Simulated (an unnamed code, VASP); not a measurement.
**Sn8TeSe7 (SnSe0.9Te0.1, orthorhombic SnSe-type solid solution): VASP beside the unnamed code**

Wanted: the spread between two codes on one cell, functional and k mesh. The cell is invented: As first built, before any earlier steps moved the atoms or strained the cell (in the runner's words): 1x2x2 conventional cells of the SnSe type (32 atoms: 14 Se, 16 Sn, 2 Te); Se/Te share their sites, the best of 600 random draws by like-pair counts in two shells; start lattice of SnSe; atoms moved at random by 0.02 A. It may not be a known or stable phase. Of the first pair: The structure shown is the start of the unnamed-code relaxation below; VASP solves that cell, so the two are compared at the walk's first step.

Calculated with the unnamed code; plane waves, with VASP 6.6.1 beside it; PBE.

## Step 1: The starting structure

The cell holds 32 atoms: 14 Se, 16 Sn and 2 Te. Its edges and angles: a = 11.370 Å, b = 8.372 Å, c = 8.878 Å, α = 90.0°, β = 90.0°, γ = 90.0°. It derives from SnSe (SnSe type, space group 62), repeated 1×2×2. As first built, before any earlier steps moved the atoms or strained the cell (in the runner's words): 1x2x2 conventional cells of the SnSe type (32 atoms: 14 Se, 16 Sn, 2 Te); Se/Te share their sites, the best of 600 random draws by like-pair counts in two shells; start lattice of SnSe; atoms moved at random by 0.02 A.

## Step 2: unnamed code: relaxation, PBE

The unnamed code runs on its default PAW (the set named soft_2) files.

The two programs are compared at the cell with which this relaxation starts, whose forces are those of its first step.

input.yaml reads:

```yaml
crystal:
  lattice:
    - [11.37, 0.0, 0.0]
    - [0.0, 8.372, 0.0]
    - [0.0, 0.0, 8.878]
  atoms:
    - { symbol: Se, position: [0.85081, 0.12644, 0.24083] }
    - { symbol: Se, position: [0.64186, 0.37666, 0.49129] }
    - { symbol: Se, position: [0.36069, 0.11969, 0.00679] }
    - { symbol: Se, position: [0.14459, 0.37408, 0.26007] }
    - { symbol: Se, position: [0.64607, 0.37615, 0.99155] }
    - { symbol: Se, position: [0.35428, 0.12544, 0.51062] }
    - { symbol: Se, position: [0.14472, 0.36999, 0.7624] }
    - { symbol: Se, position: [0.85463, 0.62711, 0.24028] }
    - { symbol: Se, position: [0.64641, 0.87422, 0.49477] }
    - { symbol: Se, position: [0.35781, 0.62347, 0.00203] }
    - { symbol: Se, position: [0.14512, 0.87265, 0.26082] }
    - { symbol: Se, position: [0.85617, 0.62412, 0.73927] }
    - { symbol: Se, position: [0.64301, 0.87852, 0.99358] }
    - { symbol: Se, position: [0.35513, 0.62578, 0.51068] }
    - { symbol: Sn, position: [0.11838, 0.12069, 0.05316] }
    - { symbol: Sn, position: [0.38074, 0.37355, 0.29948] }
    - { symbol: Sn, position: [0.61703, 0.12242, 0.20112] }
    - { symbol: Sn, position: [0.88007, 0.37604, 0.45153] }
    - { symbol: Sn, position: [0.1222, 0.12439, 0.54963] }
    - { symbol: Sn, position: [0.38037, 0.37788, 0.80053] }
    - { symbol: Sn, position: [0.6194, 0.12956, 0.70129] }
    - { symbol: Sn, position: [0.88181, 0.37191, 0.9467] }
    - { symbol: Sn, position: [0.11783, 0.62529, 0.04698] }
    - { symbol: Sn, position: [0.37965, 0.87686, 0.29817] }
    - { symbol: Sn, position: [0.61771, 0.62423, 0.19818] }
    - { symbol: Sn, position: [0.88285, 0.87847, 0.45299] }
    - { symbol: Sn, position: [0.12145, 0.62034, 0.55149] }
    - { symbol: Sn, position: [0.38111, 0.87836, 0.798] }
    - { symbol: Sn, position: [0.62018, 0.62934, 0.70206] }
    - { symbol: Sn, position: [0.8816, 0.87472, 0.9519] }
    - { symbol: Te, position: [0.85526, 0.12234, 0.74293] }
    - { symbol: Te, position: [0.14753, 0.8761, 0.76118] }
kpoints:
  mp_grid: { grid: [2, 2, 2], shift: [0.5, 0.5, 0.5] }
hamiltonian:
  xc: pbe
scf:
  occupations: { method: fermi_dirac, width: 0.01 }
output:
  forces: true
  stress: true
relax:
  f_tol: 0.02
  max_steps: 45
  cell: { stress_tol: 0.1 }
```

Started as:

```bash
dft run input.yaml --threads 4 --pin off --max-ram 15360MiB --backend cpu --events-out ev --progress --plain --runs-dir out
```

Numbers of over 12 decimals in the logs are rounded to 6 here.

The log of the run:

```text
The last accepted step is kept in <dir> (removed where the run ends without a failure and the disk answers)
Engine: dft, aarch64-unknown-linux-gnu
Pseudopotentials: kind: paw
Pseudopotential: Se, paw, valence charge 16, recommended cutoff 420 eV (normal), Se.paw
Pseudopotential: Sn, paw, valence charge 14, recommended cutoff 420 eV (normal), Sn.paw
Pseudopotential: Te, paw, valence charge 16, recommended cutoff 420 eV (normal), Te.paw
Functional definition: PBE
  parameter kappa = 0.804
  parameter beta = 0.066725
  exchange = pbe_x(kappa = kappa, mu = beta*pi^2/3)
  correlation = pbe_c(beta = beta)
Crystal: 32 atoms, lattice volume = 845.094 Å³
Basis set: ecut = 420 eV, 16467 PW (Γ), exchange–correlation on 160×120×120 points (8 copies of the dense FFT grid, shifted against one another)
Bands: 288, of which v1, the nominal top of the filled ones, is band 240 counted from 1 (239 counted from 0)
Symmetry: 1 space group operations
Space group: P1 (ITA 1), of the structure as read, at distance tolerance 9.5e-5 Å
k-points: 4 of 8 (time reversal used)
Non-local potential: Se, projectors of the file, l = 0: 2, l = 1: 2, l = 2: 3, l = 3: 1
Non-local potential: Sn, projectors of the file, l = 0: 2, l = 1: 2, l = 2: 2, l = 3: 2
Non-local potential: Te, projectors of the file, l = 0: 2, l = 1: 2, l = 2: 2, l = 3: 2
PAW form: soft (Blöchl's): semilocal exchange-correlation on the pseudo side does not see the compensation charge
PAW one-centre angular grid: Se, 590 points (default); XC on 64 Gauss nodes
PAW one-centre angular grid: Sn, 590 points (default); XC on 64 Gauss nodes
PAW one-centre angular grid: Te, 590 points (default); XC on 64 Gauss nodes
Initial density: superposition of atomic densities (neutral atoms: chi_scale 0, normalization atom), corrected by the library's trained network
Initial wavefunctions: pseudopotential atomic-orbital guess
Functional: x = pbe(κ = 0.804, μ = 0.219515), c = pbe(β = 0.066725)
SCF iter   1: F=—  HF=-186926.143200 eV  |F-HF|=—  |Δ(HF+E_count)|=         —  Δρ=1.72e-3  dr2=3.57e-2  ethr=1.77e-3  ⟨swp⟩=6.8  Hψ=4510  notcnv=0  defer=6
preconditioner: auto → Resta (q_TF=auto, 2.483 Å⁻¹)  ε∞=2.9  [insulator: Δε(μ)=1.566 eV  Ē_g=16.776 eV  σ=0.010 eV  W_gap=1.00  n_scr=224 (ndim 8)  ℏωp=22.8 eV  f_vac=0.001  D(μ)=0.00/eV (n_scr^D=0)  ε∞_Penn≈2.9]
SCF iter   2: F=—  HF=-186926.124054 eV  |F-HF|=—  |Δ(HF+E_count)|=   1.91e-2  Δρ=8.37e-4  dr2=6.81e-3  ethr=7.44e-6  ⟨swp⟩=3.0  Hψ=2064  notcnv=0  defer=160
SCF iter   3: F=—  HF=-186926.124768 eV  |F-HF|=—  |Δ(HF+E_count)|=   7.15e-4  Δρ=2.97e-4  dr2=6.05e-4  ethr=1.42e-6  ⟨swp⟩=2.2  Hψ=1671  notcnv=0  defer=160
SCF iter   4: F=—  HF=-186926.124746 eV  |F-HF|=—  |Δ(HF+E_count)|=   2.28e-5  Δρ=1.17e-4  dr2=1.00e-4  ethr=1.26e-7  ⟨swp⟩=2.0  Hψ=1952  notcnv=0  defer=160
SCF iter   5: F=—  HF=-186926.124787 eV  |F-HF|=—  |Δ(HF+E_count)|=   4.19e-5  Δρ=2.71e-5  dr2=6.44e-6  ethr=2.09e-8  ⟨swp⟩=2.0  Hψ=1632  notcnv=0  defer=160
SCF iter   6: F=—  HF=-186926.124974 eV  |F-HF|=—  |Δ(HF+E_count)|=   1.87e-4  Δρ=1.06e-5  dr2=7.93e-7  ethr=1.34e-9  ⟨swp⟩=2.0  Hψ=1952  notcnv=0  defer=160
SCF iter   7: F=-186926.124975 eV  HF=-186926.124975 eV  |F-HF|=1.64e-8  |Δ(HF+E_count)|=   4.52e-7  Δρ=1.80e-6  dr2=2.55e-8  ethr=2.08e-11  ⟨swp⟩=5.0  Hψ=4260  notcnv=0
SCF 1 converged in 7 iterations: F = -186926.124975 eV  dr2 = 2.55e-8
  greatest PAW one-centre occupation: 1.000 electrons in one spin orbital (limit 2), on the Se atom at site 5 (counted from 0), in its partial waves of l = 2
relax step   1: F+E_penalty+E_count = -186926.12497495 eV  Δ(F+E_penalty+E_count) = +0.000e0 eV  max|allowed force component| = 1.991e0 eV/Å  Δτ_max = 0.0000 Å  P = +4.355 GPa  Ω = 845.094 Å³  (7 SCF iters, dr2 threshold 1.00e-7 eV, accepted)
[...]
relax step   8: F+E_penalty+E_count = -186927.63398984 eV  Δ(F+E_penalty+E_count) = -1.120e-3 eV  max|allowed force component| = 7.320e-3 eV/Å  Δτ_max = 0.0178 Å  P = -0.004 GPa  Ω = 924.332 Å³  energy of the carried Pulay correction = -1.407e-2 eV  (8 SCF iters, accepted)
[...]
relax step   9: F+E_penalty+E_count = -186927.64715439 eV  Δ(F+E_penalty+E_count) = -1.316e-2 eV  max|allowed force component| = 7.109e-3 eV/Å  Δτ_max = 0.0000 Å  P = -0.010 GPa  Ω = 924.332 Å³  stress off target by 3.26e-2 GPa  SCF on the basis re-selected at this cell (its energy is not comparable with the rows above)  (7 SCF iters)
basis re-selected at this cell: Δ(F+E_penalty+E_count) = -1.316e-2 eV, ΔP = -0.006 GPa vs the last step (what re-selecting the basis moved, of the pressure what is left beyond the Pulay correction that the steps carried, after the strain that the cell walked since its last selection, with what the two solves' SCF thresholds leave and, on support functions, any second-order correction that the steps lacked; it is no measure of the basis error at this ecutwfc). The dense FFT grid was sized anew with the basis: this SCF ran on 80×60×64 points, the steps before it on 80×60×60, so part of this shift can come from that change (see relax.cell in the input reference). [rest of the remark cut]
SCF converged after 7 iterations
Free energy (F): -186927.647154 eV
Harris-Foulkes:  -186927.647154 eV  (|F-HF|=2.04e-10)
Internal energy: -186927.647154 eV  (E = F + TS)
E sigma→0 (E₀):  -186927.647154 eV
Fermi energy:    8.602516 eV
--- Per-component energies (eV) ---
  E_band       = -7635.217450
  E_kinetic    = 4973.848011
  E_local      = -52689.929598  (includes V_loc(G=0)·N_el)
  E_nonlocal   = -9484.255016
  E_hartree    = 27997.208417
  E_xc         = -7832.005273
  E_vxc        = -3118.158614  (∫ρ·V_xc dr)
  E_paw        = -102221.947605  (= ΣΔE_a)
  E_vpaw       = -3311.132748  (= ΣTr[D̂ρ^β])
  E_aug_tail   = -0.008634  (compensation charges beyond the density's cutoff)
  E_ewald      = -47670.557458
  E_smearing   = -0.000000  (= −TS)
  E_closure    = -0.000000  (closes the sum)
  Σ components = -186927.647154   (vs F -186927.647154, Δ=0.00e0)
--- Forces (eV/Å), atoms counted from 1 ---
  atom   1  Se    -0.00113274     0.00087649    -0.00088127
  atom   2  Se    -0.00058563    -0.00171473     0.00049120
  atom   3  Se    -0.00094006    -0.00188547    -0.00009025
  atom   4  Se    -0.00071614     0.00041545    -0.00387229
  atom   5  Se     0.00356520    -0.00143398     0.00286896
  atom   6  Se    -0.00177245    -0.00020680    -0.00361700
  atom   7  Se     0.00484485     0.00059744    -0.00110013
  atom   8  Se     0.00078611    -0.00035135     0.00334486
  atom   9  Se     0.00063136     0.00163694    -0.00017944
  atom  10  Se     0.00024734     0.00181177    -0.00070802
  atom  11  Se     0.00129099    -0.00057667     0.00088115
  atom  12  Se    -0.00499636    -0.00050166     0.00121146
  atom  13  Se     0.00201250    -0.00024947     0.00415770
  atom  14  Se    -0.00314204     0.00144833    -0.00274436
  atom  15  Sn    -0.00171065     0.00308620     0.00322082
  atom  16  Sn     0.00144622    -0.00041643    -0.00217420
  atom  17  Sn    -0.00108680     0.00018860    -0.00174307
  atom  18  Sn     0.00315274     0.00250633    -0.00277263
  atom  19  Sn     0.00152271     0.00037070     0.00226955
  atom  20  Sn    -0.00157106    -0.00012245    -0.00005677
  atom  21  Sn    -0.00710941    -0.00115575    -0.00471408
  atom  22  Sn    -0.00094585     0.00020808    -0.00265216
  atom  23  Sn    -0.00292886    -0.00275768     0.00290474
  atom  24  Sn     0.00126760    -0.00023855     0.00173906
  atom  25  Sn    -0.00126893     0.00056766     0.00174517
  atom  26  Sn     0.00187763    -0.00308146    -0.00304817
  atom  27  Sn     0.00086349     0.00011175     0.00265401
  atom  28  Sn     0.00673556     0.00115529     0.00495230
  atom  29  Sn     0.00143764     0.00005713     0.00009554
  atom  30  Sn    -0.00208111    -0.00036906    -0.00231492
  atom  31  Te    -0.00325230     0.00231542     0.00685104
  atom  32  Te     0.00355842    -0.00229205    -0.00671870
  max |Σ_I F_I| component: 1.10e-7 eV/Å
--- Stress (GPa, compression-positive) ---
        0.007249      -0.000227       0.000951
       -0.000227      -0.032534      -0.000788
        0.000950      -0.000788      -0.003655
  P = ⅓ Tr σ = -0.0096 GPa (-0.096 kbar)
--- Relaxed structure (8 steps of the walk, 7 accepted, 1 SCFs on fresh bases) ---
  F+E_penalty+E_count = -186927.64715439 eV   max|allowed force component| = 7.109e-3 eV/Å   (the final SCF, on the basis selected at the relaxed cell)
  cell:  # Å, volume = 924.3320 Å³
    - [11.777376, 0.000434244, 0.011501]
    - [0.000319744, 8.425405, -0.00100996]
    - [0.00898012, -0.001071, 9.315134]
  atoms:
    - { symbol: Se, position: [0.853993, 0.125121, 0.240398] }
    - { symbol: Se, position: [0.642056, 0.377862, 0.487034] }
    - { symbol: Se, position: [0.356705, 0.127413, 0.013259] }
    - { symbol: Se, position: [0.149537, 0.375098, 0.263663] }
    - { symbol: Se, position: [0.645937, 0.374868, 0.990657] }
    - { symbol: Se, position: [0.357354, 0.124699, 0.510113] }
    - { symbol: Se, position: [0.147696, 0.374946, 0.758868] }
    - { symbol: Se, position: [0.850853, 0.624703, 0.237115] }
    - { symbol: Se, position: [0.643711, 0.872398, 0.487523] }
    - { symbol: Se, position: [0.358358, 0.621944, 0.013745] }
    - { symbol: Se, position: [0.146391, 0.874671, 0.260358] }
    - { symbol: Se, position: [0.852728, 0.624837, 0.741909] }
    - { symbol: Se, position: [0.643054, 0.875112, 0.990634] }
    - { symbol: Se, position: [0.354445, 0.624942, 0.510111] }
    - { symbol: Sn, position: [0.122210, 0.125491, 0.062130] }
    - { symbol: Sn, position: [0.383874, 0.375507, 0.310748] }
    - { symbol: Sn, position: [0.619913, 0.125687, 0.189470] }
    - { symbol: Sn, position: [0.876138, 0.375854, 0.438192] }
    - { symbol: Sn, position: [0.122509, 0.136468, 0.551000] }
    - { symbol: Sn, position: [0.381026, 0.374590, 0.811018] }
    - { symbol: Sn, position: [0.609968, 0.125156, 0.682418] }
    - { symbol: Sn, position: [0.879962, 0.387325, 0.950460] }
    - { symbol: Sn, position: [0.124265, 0.623943, 0.062563] }
    - { symbol: Sn, position: [0.380466, 0.874111, 0.311286] }
    - { symbol: Sn, position: [0.616514, 0.624308, 0.190027] }
    - { symbol: Sn, position: [0.878198, 0.874315, 0.438627] }
    - { symbol: Sn, position: [0.120427, 0.612449, 0.550325] }
    - { symbol: Sn, position: [0.390454, 0.874651, 0.818354] }
    - { symbol: Sn, position: [0.619403, 0.625221, 0.689760] }
    - { symbol: Sn, position: [0.877915, 0.863326, 0.949768] }
    - { symbol: Te, position: [0.858818, 0.125521, 0.733687] }
    - { symbol: Te, position: [0.141593, 0.874274, 0.767082] }
```

Run time: 5.7 min. Hardware: 4 threads of Arm Neoverse V2, shared host; peak memory 4.5 GiB.

## Step 3: VASP: single point, PBE, start cell, pair 1

The same cell, functional, mesh and smearing now go to VASP, with its own data sets.

Lines of VASP's logs that name or quote its potential files are left out.

INCAR reads:

```
SYSTEM = Sn8TeSe7
PREC = Accurate
ENCUT = 400
EDIFF = 1E-06
NELM = 120
ISMEAR = -1
SIGMA = 0.01
LREAL = Auto
ALGO = Normal
GGA = PE
NBANDS = 188
LORBIT = 11
LWAVE = .FALSE.
LCHARG = .FALSE.
ISIF = 2
ISYM = 0
LASPH = .TRUE.
GGA_COMPAT = .FALSE.
EFERMI = MIDGAP
KPAR = 4
```

POSCAR reads:

```
Sn8TeSe7
1.0
   11.3700000000      0.0000000000      0.0000000000
    0.0000000000      8.3720000000      0.0000000000
    0.0000000000      0.0000000000      8.8780000000
Se Sn Te
14 16 2
Direct
    0.8508091469      0.1264452938      0.2408312683
    0.6418557608      0.3766602962      0.4912930840
    0.3606860158      0.1196846632      0.0067920703
    0.1445910290      0.3740802676      0.2600698355
    0.6460686016      0.3761466794      0.9915521514
    0.3542832014      0.1254419494      0.5106217617
    0.1447229551      0.3699952222      0.7624014418
    0.8546262093      0.6271141902      0.2402793422
    0.6464116095      0.8742236025      0.4947735977
    0.3578100264      0.6234710941      0.0020274837
    0.1451187335      0.8726469183      0.2608245100
    0.8561741425      0.6241161013      0.7392656004
    0.6430079156      0.8785236503      0.9935796351
    0.3551275286      0.6257763975      0.5106780806
    0.1183817062      0.1206880076      0.0531651273
    0.3807387863      0.3735547062      0.2994818653
    0.6170272647      0.1224199713      0.2011151160
    0.8800703606      0.3760391782      0.4515318765
    0.1221987687      0.1243908266      0.5496282947
    0.3803693931      0.3778786431      0.8005293985
    0.6194019349      0.1295628285      0.7012953368
    0.8818117854      0.3719063545      0.9466997071
    0.1178276165      0.6252866699      0.0469813021
    0.3796481970      0.8768633540      0.2981752647
    0.6177132806      0.6242355471      0.1981752647
    0.8828496042      0.8784758720      0.4529849065
    0.1214511873      0.6203416149      0.5514868214
    0.3811081794      0.8783564262      0.7979950439
    0.6201759015      0.6293358815      0.7020612751
    0.8816007036      0.8747252747      0.9519035819
    0.8552594547      0.1223363593      0.7429263348
    0.1475285840      0.8760989011      0.7611849516
```

KPOINTS reads:

```
Points of the shifted mesh
8
Reciprocal
 0.2500000000  0.2500000000  0.2500000000 1
 0.2500000000  0.2500000000  0.7500000000 1
 0.2500000000  0.7500000000  0.2500000000 1
 0.2500000000  0.7500000000  0.7500000000 1
 0.7500000000  0.2500000000  0.2500000000 1
 0.7500000000  0.2500000000  0.7500000000 1
 0.7500000000  0.7500000000  0.2500000000 1
 0.7500000000  0.7500000000  0.7500000000 1
```

The projector-augmented-wave data sets are Se, Sn_d and Te (PBE family, release 64).

Started as:

```bash
mpirun -np 4 vasp_std
```

The log of the run:

```text
[banner, memory and clock lines left out]
running    4 mpi-ranks, on    1 nodes
[...]
LDA part: xc-table for (Slater+PW92), standard interpolation
 POSCAR, INCAR and KPOINTS ok, starting setup
[...]
entering main loop
       N       E                     dE             d eps       ncg     rms          rms(c)
DAV:   1     0.407441308020E+04    0.40744E+04   -0.11558E+05  3008   0.189E+03
DAV:   2     0.724313066817E+03   -0.33501E+04   -0.32813E+04  3008   0.570E+02
DAV:   3    -0.391264724603E+02   -0.76344E+03   -0.72201E+03  3360   0.224E+02
DAV:   4    -0.126705897608E+03   -0.87579E+02   -0.84705E+02  3504   0.718E+01
[...]
DAV:  13    -0.128495851955E+03   -0.29648E-05   -0.54822E-05  4384   0.353E-02    0.967E-03
DAV:  14    -0.128495853141E+03   -0.11863E-05   -0.86527E-06  3528   0.913E-03    0.602E-03
DAV:  15    -0.128495852996E+03    0.14511E-06   -0.12805E-06  1808   0.584E-03
   1 F= -.12849585E+03 E0= -.12849585E+03  d E =0.000000E+00
```

From OUTCAR (step 3):

```text
  Total       30.8582148     18.1691981     19.9395928     -0.0561215      0.4189202      1.4617049
  in kB       58.5027870     34.4462158     37.8026323     -0.1063983      0.7942132      2.7711846
  external PRESSURE =      43.5838784 kB  Pullay stress =       0.0000000 kB

 POSITION                                       TOTAL-FORCE (eV/Angst)
 -----------------------------------------------------------------------------------
      9.67370      1.05860      2.13810         0.515635     -0.035803      0.042814
      7.29790      3.15340      4.36170        -0.157967      0.047251     -0.065746
      4.10100      1.00200      0.06030        -0.117048      0.247440      0.269750
      1.64400      3.13180      2.30890        -0.245336      0.026647     -0.066353
      7.34580      3.14910      8.80300        -0.311023     -0.092767     -0.064219
      4.02820      1.05020      4.53330         0.515201     -0.035401     -0.055739
      1.64550      3.09760      6.76860        -0.322784      0.090350      0.070165
      9.71710      5.25020      2.13320         0.246700     -0.021246      0.104088
      7.34970      7.31900      4.39260        -0.271921      0.118981     -0.174531
      4.06830      5.21970      0.01800         0.066336      0.119658      0.406658
      1.65000      7.30580      2.31560        -0.350154     -0.043562     -0.003252
      9.73470      5.22510      6.56320         0.323791      0.061154     -0.027044
      7.31100      7.35500      8.82100        -0.090049     -0.163603     -0.196414
      4.03780      5.23900      4.53380         0.413707     -0.082148     -0.061023
[...]
-----------------------------------------------------------------------------------
    total drift:                                0.023688     -0.007461      0.012324

  FREE ENERGIE OF THE ION-ELECTRON SYSTEM (eV)
  ---------------------------------------------------
  free  energy   TOTEN  =      -128.4958529961 eV

  energy  without entropy=     -128.4958529961  energy(sigma->0) =     -128.49585300

[... 3 further parts left out ...]
[key lines of the parts left out:]
E-fermi :   6.3214
```

The run ends at a pressure of 4.36 GPa, with forces up to 2.0 eV/Å.

## Step 4: Comparison

Known differences besides the potentials themselves: the data sets hold 480 valence electrons in the unnamed code (on its default PAW (the set named soft_2) files) and 320 in VASP; the cutoff is 420 eV in the unnamed code and 400 eV in VASP (PREC = Accurate, projectors in real space). Total energies have different zeros and are not compared.

Forces on 7 of the 32 atoms, those with the largest forces and the largest differences (eV/Å; atoms numbered as in POSCAR):

| atom | unnamed code x, y, z | VASP x, y, z |
| --- | --- | --- |
| Sn19 | -0.509, 0.702, -0.782 | -0.528, 0.706, -0.796 |
| Sn21 | -1.711, -0.058, -0.108 | -1.737, -0.058, -0.100 |
| Sn22 | 0.402, 0.923, 0.946 | 0.418, 0.929, 0.961 |
| Sn28 | 1.991, -0.091, -0.020 | 2.017, -0.091, -0.030 |
| Sn30 | 0.117, -0.832, 0.853 | 0.133, -0.837, 0.867 |
| Te31 | 1.284, -0.017, -1.067 | 1.297, -0.019, -1.086 |
| Te32 | -1.661, -0.174, 0.671 | -1.673, -0.175, 0.685 |

The forces differ by 11 meV/Å r.m.s., which is 2.2 % of the r.m.s. force of 0.482 eV/Å (both taken over all components).

(Continued in part 2 of 2.)

[Lines on the potential files, build, host, timing and source positions are cut from VASP's logs without a mark.]

[Logs are printed without paths, hosts, clocks, repeated set-up lines and the standing remarks that a program may print on its own settings, such as how far it seeks lower states.]

[Hosts, paths, dates, database ids (printed as entryN), source tags and the programs' standing remarks are cut or masked in the printed files.]

[VASP runs that did not converge can be left out without a line of their own.]
